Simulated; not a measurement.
Te2Pd (Merenskyite) under changes of volume

One of the cells (24.111 Å³/atom); the others are scaled copies at fixed shape and fractional positions:

```
CELL_PARAMETERS angstrom
4.03650 0.00000 0.00000
-2.01825 3.49571 0.00000
0.00000 0.00000 5.12620
ATOMIC_POSITIONS crystal
Te 0.66667 0.33333 0.75000
Te 0.33333 0.66667 0.25000
Pd 0.00000 0.00000 0.00000
```

```yaml
Program: an electronic-structure code
Functional: PBE
Potentials_or_basis: SPMS NC
Cutoff: "680 eV (not typed: the program's choice for these potentials)"
k_mesh: 8 × 8 × 5
Occupations: fermi-dirac, width 0.05 eV
Spin: no spin polarisation
```

```tsv
volume (Å³/atom)	energy over the lowest point (meV/atom)	pressure (GPa)	largest force (eV/Å)
22.664	139.53	15.4	1.713
23.147	?	?	?
23.629	64.41	9.7	1.223
24.111	38.74	7.3	1.009
24.593	19.93	5.2	0.813
25.075	7.23	3.3	0.634
25.558	0.00	1.5	0.469
```

Question: What does the run at 23.147 Å³/atom give?

Answer: Energy over the lowest point 97.70 meV/atom; pressure 12.4 GPa; largest force 1.457 eV/Å.

Worked out: A Birch-Murnaghan fit of order 3 (a polynomial in V^(-2/3)) to the other rows has its minimum at 26.04 Å³/atom, just outside them, with B0 = V·E''(V) = 79 GPa and B' = 4.8 at fixed shape and positions, which overstates the stiffness. It gives 97.67 meV/atom at 23.147 Å³/atom, against the run's 97.70, and -dE/dV = 12.4 GPa, against 12.4.

Energies are extrapolated to zero smearing.

Caveats: the cell's inner coordinates are idealised or old, which leaves forces on the atoms.

Time and hardware: 7 timed runs behind this (PBE single point; inputs of 3 atoms) took 4.7 to 7.6 s of wall time each (median 5 s), on 2 threads of Arm Neoverse V1. Launch command: `dft run input.yaml --threads 2 --pin off --max-ram 5120MiB --backend cpu --events-out ev --progress --plain --runs-dir out`. The hosts were shared, and the program was a development build.
